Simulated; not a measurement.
# PdSb (SbPd-type): zero-pressure volume and bulk modulus with r²SCAN

The task here is to estimate one member of a computed series from the others.

The COD entry's cell or inner coordinates are ideal or old and differ from later refinements, so a difference from it is no clean test against experiment.

Computed with an electronic-structure code (DFT r²SCAN, scalar-relativistic, plane waves, PAW, unless a step's input says otherwise).

1 further run of the same task is left out (it didn't finish). Runs told in other sessions of the task aren't counted.

### The structure to begin with

The structure is hexagonal, space group P6_3/mmc (No. 194). The conventional cell has a = 4.060 Å, b = 4.060 Å, c = 5.611 Å, α = 90.00°, β = 90.00°, γ = 120.00°. Around Sb (site symmetry -6m2) lie 6 Pd at 2.73 Å. Pd (site symmetry -3m) is surrounded by 6 Sb at 2.73 Å and 2 Pd at 2.81 Å.

As a file:

```cif
data_structure
_symmetry_space_group_name_H-M 'P 1'
_symmetry_Int_Tables_number 1
_cell_length_a 4.0595
_cell_length_b 4.0595
_cell_length_c 5.6108
_cell_angle_alpha 90.000
_cell_angle_beta 90.000
_cell_angle_gamma 120.000
_cell_volume 80.08
loop_
_atom_site_label
_atom_site_type_symbol
_atom_site_fract_x
_atom_site_fract_y
_atom_site_fract_z
_atom_site_occupancy
Sb1 Sb 0.33333 0.66667 0.25000 1
Sb2 Sb 0.66667 0.33333 0.75000 1
Pd1 Pd 0.00000 0.00000 0.00000 1
Pd2 Pd 0.00000 0.00000 0.50000 1
```

An earlier run on this cell at PBE gave 6.37 GPa at 20.019 Å³/atom (6×6×4 mesh), a metal on this mesh. The cell is compressed at this level.

Set-up of the first run:

input.yaml reads:

```yaml
crystal:
  lattice:
    - [4.0595217575, 0.0, 0.0]
    - [-2.0297608787, 3.5156489692, 0.0]
    - [0.0, 0.0, 5.6108479602]
  atoms:
    - { symbol: Sb, position: [0.3333333333, 0.6666666667, 0.25] }
    - { symbol: Sb, position: [0.6666666667, 0.3333333333, 0.75] }
    - { symbol: Pd, position: [0.0, 0.0, 0.0] }
    - { symbol: Pd, position: [0.0, 0.0, 0.5] }
basis:
  ecutwfc: 500
  ecutrho_ratio: 4
kpoints:
  mp_grid: { grid: [6, 6, 4] }
hamiltonian:
  xc: r2scan
scf:
  occupations: { method: gaussian, width: 0.05 }
output:
  forces: true
  stress: true
  eigenvalues: true
relax:
  f_tol: 0.02
  max_steps: 40
  cell: { stress_tol: 0.2, fix: [volume] }
```

Command:

```bash
> dft run input.yaml --threads 4 --pin off --max-ram 8192MiB --backend cpu --events-out ev --progress --plain --runs-dir out
```

Steps of the session up to this table: At the given cell; Stepping to 20.504 Å³/atom; Stepping to 20.597 Å³/atom; Volume × 0.98 of the new zero; Volume × 1.02 of the new zero; Volume × 0.96 of the new zero; Volume × 1.04 of the new zero.

One table of the session follows, with a row left open; its other results are not shown here.

It belongs to the step «Energy and pressure against volume». 

```
volume (Å³/atom)  energy (meV/atom)  pressure (GPa)
          19.773              13.27            5.38
          20.185               3.17            2.53
          20.597               0.00            0.01
          21.009                  ?               ?
          21.421              10.98           -4.02
```

Q: Estimate the row for volume (Å³/atom) = 21.009 from the others.

Worked estimate for «energy (meV/atom)». A straight line through the neighbours (20.597, 0.00) and (21.421, 10.98) gives 0.00 + (10.98 − 0.00) × (21.009 − 20.597) / (21.421 − 20.597) = 5.49; a parabola fitted to 3 rows on both sides gives 2.60.

The run gave: energy (meV/atom): 2.94; pressure (GPa): -2.18. In «energy (meV/atom)» the line misses by +2.55 and the parabola by -0.34.

Wall times with 4 atoms in the input, where recorded: PBE fixed-volume relaxation, 3.9 s; r2SCAN fixed-volume relaxation (7 runs), 6.4 to 9.9 s each. They ran on 4 threads of Arm Neoverse V1. Each time covers all that its run computed. The hosts were shared with other jobs. The program was a development build.
